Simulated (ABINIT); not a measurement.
Write the native input for ABINIT 10.8.3 (patched build) that does the following.

| Quantity | Value |
| --- | --- |
| Task | band structure |
| Functional | rPW86PBE |
| Potentials or basis | JTH PAW PBE v2.0 |
| Cutoff | 599 eV |
| k mesh | 8 × 8 × 8 |
| Occupations | fermi-dirac, width 0.05 eV |
| Spin | spin-orbit coupling, no magnetisation |
| Fine-grid cutoff | 1197.3 eV |
| Exchange and correlation inside the PAW spheres | full angular mesh (pawxcdev 0, this build's default; the released program takes 1) |

Crystal: InTe.

```
CELL_PARAMETERS angstrom
0.00000 3.08000 3.08000
3.08000 0.00000 3.08000
3.08000 3.08000 0.00000
ATOMIC_POSITIONS crystal
Te 0.50000 0.50000 0.50000
In 0.00000 0.00000 0.00000
```

These files were run (other wordings do the same):

run.abi

```
# Datasets: ground state, then fixed potential
ndtset 2

# Pseudopotentials
pp_dirpath "./"
pseudos "Te.GGA_PBE-JTH.xml, In.GGA_PBE-JTH.xml"

# Structure
acell 3*1.0
rprim
     0.0000000000     5.8203564638     5.8203564638
     5.8203564638     0.0000000000     5.8203564638
     5.8203564638     5.8203564638     0.0000000000
ntypat 2
znucl 52 49
natom 2
typat 1 2
xred
     0.5000000000     0.5000000000     0.5000000000
     0.0000000000     0.0000000000     0.0000000000

# Plane-wave basis
ecut 22.0
pawecutdg 44.0

# Exchange and correlation
ixc -144130

# Bands and occupations
occopt 3
tsmear 0.05 eV

# Spin
nspinor 2
nspden 1
pawspnorb 1

# SCF cycle
nstep 100

# Output
iomode 3
prtwf 0
prteig 0
prtebands 0
enunit 1
prtden1 1

# Dataset 1
kptopt1 4
ngkpt1 8 8 8
nshiftk1 1
shiftk1 0.0 0.0 0.0
nband1 28
tolvrs1 1.0e-9

# Dataset 2: bands along G-X-W-K-G-L-U-W-L-K
iscf2 -2
getden2 1
nband2 40
nbdbuf2 8
tolwfr2 1.0e-11
kptopt2 -9
ndivsm2 6
prteig2 1
kptbounds2
     0.0000000000     0.0000000000     0.0000000000
     0.5000000000     0.0000000000     0.5000000000
     0.5000000000     0.2500000000     0.7500000000
     0.3750000000     0.3750000000     0.7500000000
     0.0000000000     0.0000000000     0.0000000000
     0.5000000000     0.5000000000     0.5000000000
     0.6250000000     0.2500000000     0.6250000000
     0.5000000000     0.2500000000     0.7500000000
     0.5000000000     0.5000000000     0.5000000000
     0.3750000000     0.3750000000     0.7500000000
```

Potentials or basis: JTH PAW PBE v2.0.

Launch:

```sh
$ abinit run.abi > log 2>&1
```

It gave:

| Property | Result |
| --- | --- |
| Pressure | 6.5 GPa |
| Band gap on the k mesh | none (metal or under the smearing width) |
| Valence electrons inside the program's atomic spheres | Te 3.15; In 11.12 |

Caveat: the PAW data sets were made with another functional, which shifts forces and pressure a little.

It took 7.5 min on 1 thread of Arm Neoverse V1, with other jobs on the host, peak memory 0.35 GiB.
